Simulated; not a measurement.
Band structure of Ti

```
Ti
1.0
     4.56737    0.00000    0.00000
    -2.28369    3.95546    0.00000
     0.00000    0.00000    2.82624
Ti
3
Direct
  0.00000 0.00000 0.00000
  0.33333 0.66667 0.50000
  0.66667 0.33333 0.50000
```

Atom numbers follow the list: Ti1, Ti2, Ti3.

Structure from Materials Project entry mp-72 (possibly hypothetical), not relaxed further.

These are results of DFT, r2SCAN, all-electron LAPW, scalar-relativistic, not measurements.

Sampling and basis: a Γ-centred 8×8×12 k mesh, Fermi–Dirac smearing of 0.08 eV, basis error target 0.5 meV/atom, no spin polarisation.

Points in fractions of the reciprocal vectors of this cell: Γ (0, 0, 0), M (0.5, 0, 0), K (0.333, 0.333, 0), A (0, 0, 0.5), L (0.5, 0, 0.5), H (0.333, 0.333, 0.5). The path joins them by straight lines in the order Γ–M–K–Γ–A–L–H–A–L; legs that retrace an earlier one aren't tabulated. Energies are in eV from the Fermi level.

Problem. Metal or insulator at this level of theory?

Solution. No gap opens: metallic or semimetallic.

Problem. Tabulate bands 14 to 20, counted from the lowest band of the run, along the path.

Solution. 
| k (1/Å) | point | band 14 | band 15 | band 16 | band 17 | band 18 | band 19 | band 20 |
| --- | --- | --- | --- | --- | --- | --- | --- | --- |
| 0.00 | Γ | -2.02 | -0.78 | -0.78 | -0.76 | -0.76 | 0.03 | 0.83 |
| 0.20 |  | -2.04 | -1.24 | -0.92 | -0.87 | -0.42 | 0.22 | 0.85 |
| 0.40 |  | -2.33 | -1.86 | -1.05 | -0.87 | 0.07 | 0.29 | 0.81 |
| 0.60 |  | -2.93 | -2.55 | -0.78 | -0.64 | 0.07 | 0.37 | 0.70 |
| 0.79 | M | -3.87 | -2.76 | -0.41 | -0.34 | -0.33 | 0.10 | 0.65 |
| 0.91 |  | -3.83 | -2.79 | -0.41 | -0.33 | -0.29 | 0.12 | 0.57 |
| 1.02 |  | -3.74 | -2.88 | -0.37 | -0.30 | -0.18 | 0.17 | 0.39 |
| 1.14 |  | -3.59 | -3.09 | -0.31 | -0.28 | -0.10 | 0.24 | 0.24 |
| 1.25 | K | -3.38 | -3.38 | -0.27 | -0.27 | -0.09 | 0.21 | 0.33 |
| 1.48 |  | -3.10 | -2.81 | -0.59 | -0.33 | -0.01 | 0.30 | 0.44 |
| 1.71 |  | -2.48 | -2.08 | -1.04 | -0.49 | -0.22 | 0.48 | 0.71 |
| 1.94 |  | -2.06 | -1.31 | -1.10 | -0.63 | -0.51 | 0.27 | 0.84 |
| 2.17 | Γ | -2.02 | -0.78 | -0.78 | -0.76 | -0.76 | 0.03 | 0.83 |
| 2.45 |  | -1.76 | -0.99 | -0.99 | -0.94 | -0.94 | 0.51 | 1.14 |
| 2.73 |  | -1.52 | -1.52 | -1.30 | -1.30 | -1.25 | 1.32 | 1.32 |
| 3.00 |  | -2.00 | -2.00 | -1.64 | -1.64 | -1.22 | 1.29 | 1.29 |
| 3.28 | A | -2.19 | -2.19 | -1.98 | -1.77 | -1.77 | 1.14 | 1.14 |
| 3.48 |  | -2.19 | -2.14 | -1.95 | -1.70 | -1.50 | 1.05 | 1.21 |
| 3.68 |  | -2.38 | -2.02 | -1.61 | -1.53 | -1.04 | 0.82 | 1.18 |
| 3.88 |  | -2.36 | -1.88 | -1.35 | -1.12 | -0.76 | 0.58 | 0.96 |
| 4.08 | L | -2.24 | -1.81 | -1.26 | -0.84 | -0.75 | 0.47 | 0.92 |
| 4.19 |  | -2.19 | -1.75 | -1.28 | -0.88 | -0.73 | 0.53 | 0.58 |
| 4.31 |  | -2.04 | -1.61 | -1.30 | -0.99 | -0.78 | 0.35 | 0.67 |
| 4.42 |  | -1.81 | -1.42 | -1.35 | -1.12 | -0.97 | 0.44 | 0.83 |
| 4.53 | H | -1.54 | -1.54 | -1.26 | -1.26 | -1.07 | 0.73 | 0.73 |
| 4.76 |  | -2.11 | -1.55 | -1.20 | -1.20 | -0.95 | 0.44 | 0.83 |
| 4.99 |  | -2.46 | -1.86 | -1.56 | -1.42 | -0.99 | 0.85 | 0.94 |
| 5.22 |  | -2.22 | -2.10 | -1.93 | -1.68 | -1.44 | 1.03 | 1.22 |
| 5.45 | A | -2.19 | -2.19 | -1.98 | -1.77 | -1.77 | 1.14 | 1.14 |

Cost: the run behind this (3 atoms in its input) took 69 s (wall time) on one thread (processor not recorded). The program was a development build.
